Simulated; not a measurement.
**WC: the effect of functional**

The system is WC.

```xyz
2
Lattice="0.0000 2.2072 2.2072 2.2072 0.0000 2.2072 2.2072 2.2072 0.0000" Properties=species:S:1:pos:R:3 pbc="T T T"
W     0.0000    0.0000    0.0000
C     2.2072    2.2072    2.2072
```

Measurements of this composition are mostly on another form, of space group No. 187.

The cell isn't the ideal one: volume scaled by 1.02.

Alike in all runs:

```yaml
Program: an electronic-structure code
Task: single point
Potentials_or_basis: all-electron LAPW, scalar-relativistic
Basis_error_allowed: 0.001 eV/atom
k_mesh: 10 × 10 × 10
Occupations: fermi-dirac, width 0.05 eV
Spin: no spin polarisation
```

```tsv
functional	cutoff	pressure (GPa)
LDA	332 eV (chosen from the basis error)	-22.4
PBEsol	331 eV (chosen from the basis error)	?
r2SCAN	331 eV (chosen from the basis error)	-12.1
```

What does the run with functional PBEsol give?

Pressure -16.7 GPa.

Wall time of the runs with 2 atoms in the input: PBEsol single point, 19 s; LDA single point, 22 s; r2SCAN single point, 25 s. They ran on one thread of AMD EPYC 7R43 (Zen 3). Each time covers all that its run computed. The hosts were shared, and the program was a development build.
